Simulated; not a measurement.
**TiMo under changes of volume**

One of the cells (15.989 Å³/atom); the others are scaled copies at fixed shape and fractional positions:

```
Mo Ti
1.0
     1.59357   -2.36042    0.00000
     1.59357    2.36042    0.00000
     0.00000    0.00000    4.25072
Mo Ti
1 1
Direct
  0.00000 0.00000 0.00000
  0.50000 0.50000 0.50000
```

The cell comes from a database or a generator and needn't be the stable form of this composition.

| Item | Value |
| --- | --- |
| Program | unnamed code |
| Functional | PBE |
| Potentials or basis | all-electron LAPW, scalar-relativistic |
| Cutoff | 283 eV (chosen from the basis error) |
| Basis error allowed | 0.0005 eV/atom |
| k mesh | 10 × 10 × 6 |
| Occupations | fermi-dirac, width 0.05 eV |
| Spin | no spin polarisation |

```csv
volume (Å³/atom),energy over the lowest point (meV/atom),pressure (GPa)
15.030,32.16,11.8
15.350,13.31,7.4
15.669,2.85,3.4
15.989,0.00,-0.3
16.309,4.06,-3.6
16.629,?,?
16.948,30.48,-9.3
```

What does the run at 16.629 Å³/atom give?

Energy over the lowest point 14.41 meV/atom; pressure -6.6 GPa.

Worked out: A Birch-Murnaghan fit of order 3 (a polynomial in V^(-2/3)) to the other rows has its minimum at 15.96 Å³/atom with B0 = V·E''(V) = 175 GPa and B' = 3.7 at fixed shape and positions, which overstates the stiffness. It gives 14.43 meV/atom at 16.629 Å³/atom, against the run's 14.41, and -dE/dV = -6.7 GPa, against -6.6.

Energies are extrapolated to zero smearing.

Run times: 7 timed runs behind this (PBE single point; inputs of 2 atoms) needed 66 to 79 s of wall time each (median 76 s), on one thread of Intel Xeon at 2.5 GHz (Skylake/Cascade Lake). Launch command: `dft run input.yaml --threads 1 --pin off --max-ram 3072MiB --backend cpu --events-out ev --progress --plain --runs-dir out`. The hosts were shared, so the times are rough. The program was a development build.
